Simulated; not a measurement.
## Li4H3ClO3 — ¹⁷O nuclear quadrupole resonance

Cell: a Materials Project structure (computed, not necessarily an observed phase), atoms as given.

Space group P2_1/m (No. 11); a = 5.5116, b = 7.5525, c = 6.3384 Å, β = 94.38°.

```csv
site,Wyckoff,site symmetry,x,y,z
Li1,2e,m,0.9281,0.7500,0.0822
Li3,2e,m,0.6095,0.7500,0.3317
Li5,4f,1,0.3533,0.5155,0.1431
H9,2e,m,0.1786,0.7500,0.3810
H11,4f,1,0.1917,0.5358,0.7716
Cl,2e,m,0.8218,0.7500,0.6824
O17,2e,m,0.2517,0.7500,0.2459
O19,4f,1,0.7106,0.5549,0.1530
```

One atom of each set is listed.

The numbers come from a DFT calculation (PBE, plane waves and PAW, scalar-relativistic, 420 eV cutoff, Γ-centred 4×3×4 k-points, Fermi–Dirac smearing 0.02 eV).

¹⁷O: I = 5/2, Q = -25.58 mb (year-2017 value). Static lattice, zero field.

Question: At which frequencies do the ¹⁷O NQR lines lie?

Answer: For I = 5/2 and η = 0 the lines are 3|C_Q|/20 and twice that; η pulls their ratio below 2.

```csv
site,atoms,V_zz (10²¹ V/m²),C_Q (MHz),η,line frequencies (MHz)
O17,2,13.13,-8.12,0.05,"1.22, 2.44"
O19,4,12.82,-7.93,0.07,"1.20, 2.38"
```

At O17 and O19 V_zz points along its shortest bond, to H (within 2°) in each case.

The run took 34 s of wall time (34 s of CPU time) and 0.62 GiB at its peak, on 1 thread of Arm Neoverse V1 (aarch64; 8 cores open to the job, memory cap 2.5 GiB, no GPU), a shared host with a load of 0.4 a core.
